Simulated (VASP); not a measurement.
ZnPt:

```xyz
2
Lattice="2.8509 0.0000 0.0000 0.0000 2.8509 0.0000 0.0000 0.0000 3.4946" Properties=species:S:1:pos:R:3 pbc="T T T"
Zn    1.4254    1.4254    1.7473
Pt    0.0000    0.0000    0.0000
```

The cell comes from a database or a generator and needn't be the stable form of this composition.

```yaml
Program: VASP 6.6.1
Task: relaxation of cell and atoms
Functional: PBE
Potentials_or_basis: VASP PAW PBE potentials, release 64 (Zn, Pt)
Cutoff: 600 eV
k_mesh: 6 × 6 × 6
Occupations: gaussian, width 0.1 eV
Spin: no spin polarisation
```

At the start: pressure 5.4 GPa; volume 14.20 Å³/atom.

Q: Where does the relaxation end?

A: Over 6 steps the energy falls by 7.6 meV/atom and the volume is 14.61 Å³/atom (+2.9 %); space group P4/mmm (No. 123, to 0.05 Å).

The path:
```
step  energy change (eV)  largest force (eV/Å)  pressure (GPa)  volume (Å³)
   1              0.0000                0.0000            5.40        28.40
   2              0.0092                0.0000           -6.24        30.41
   3             -0.0142                0.0000           -0.16        29.26
   4             -0.0142                0.0000           -0.01        29.24
   5             -0.0148                0.0000            0.02        29.23
   6             -0.0152                0.0000            0.11        29.22
```

Final structure:
```
Zn Pt
1.0
     2.86263    0.00000    0.00000
     0.00000    2.86263    0.00000
     0.00000    0.00000    3.56607
Zn Pt
1 1
Direct
  0.50000 0.50000 0.50000
  0.00000 0.00000 0.00000
```

Caveat: the k mesh is coarse (spacing up to 0.37 Å⁻¹), so the values aren't converged.

Timing: the PBE cell relaxation behind this (2 atoms in its input) needed 46 s of wall time on one MPI rank of Intel Xeon Platinum 8259CL (Skylake/Cascade Lake). The command was `mpirun -np 1 vasp_std > vasp.out`. The host was shared, so the time is rough.
